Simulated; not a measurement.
Crystal: Ti2SnC.

```
CELL_PARAMETERS angstrom
3.17017 0.00000 0.00000
-1.58509 2.74545 0.00000
0.00000 0.00000 13.69520
ATOMIC_POSITIONS crystal
Sn 0.66667 0.33333 0.25000
Sn 0.33333 0.66667 0.75000
Ti 0.66667 0.33333 0.91866
Ti 0.66667 0.33333 0.58134
Ti 0.33333 0.66667 0.41866
Ti 0.33333 0.66667 0.08134
C 0.00000 0.00000 0.50000
C 0.00000 0.00000 0.00000
```

The cell comes from a database or a generator and needn't be the stable form of this composition.

- Program: an electronic-structure code
- Task: single point
- Functional: PBE
- Potentials or basis: built-in PAW
- Cutoff: 420 eV (not typed: the program's choice for these potentials)
- k mesh: 10 × 10 × 2
- Occupations: fermi-dirac, width 0.05 eV
- Spin: no spin polarisation

On this cell: pressure 1.2 GPa; largest force 0.108 eV/Å; band gap on the k mesh none (metal or under the smearing width).

The same run follows on a disturbed copy (atoms moved at random, drawn with an rms of 0.05 Å):

```
Sn Ti C
1.0
     3.17017    0.00000    0.00000
    -1.58509    2.74545    0.00000
     0.00000    0.00000   13.69520
Sn Ti C
2 4 2
Direct
  0.66754 0.33177 0.25256
  0.34900 0.66744 0.75255
  0.66915 0.32826 0.91811
  0.66255 0.31131 0.58207
  0.32814 0.65487 0.41879
  0.31967 0.65631 0.08036
  0.99752 0.00514 0.49990
  0.99694 0.00267 0.00197
```

**Question.** What does the disturbed cell give?

**Answer.** The energy (extrapolated to zero smearing) moves by +8.9 meV/atom; pressure 1.4 GPa; largest force 0.928 eV/Å; band gap on the k mesh none (metal or under the smearing width).

Forces on the atoms (eV/Å):
```
Sn  -0.041 -0.037 -0.360
Sn  -0.084 -0.064 -0.329
Ti  -0.214  0.133  0.447
Ti  -0.284  0.575 -0.051
Ti  -0.097  0.333  0.256
Ti   0.170  0.301  0.368
C    0.420 -0.823  0.093
C    0.131 -0.417 -0.424
```

Stress tensor (GPa, compression positive):
```
 0.88 -0.15  0.22
-0.15  1.01  0.41
 0.22  0.41  2.28
```

Of two timed runs behind this (PBE single point; inputs of 8 atoms), the shorter needed 6.3 s of wall time and the longer 25 s, on 4 threads of Arm Neoverse N1. Launch command: `dft run input.yaml --threads 4 --pin off --max-ram 10240MiB --backend cpu --events-out ev --progress --plain --runs-dir out`. The hosts were shared, so the times are rough. The program was a development build.
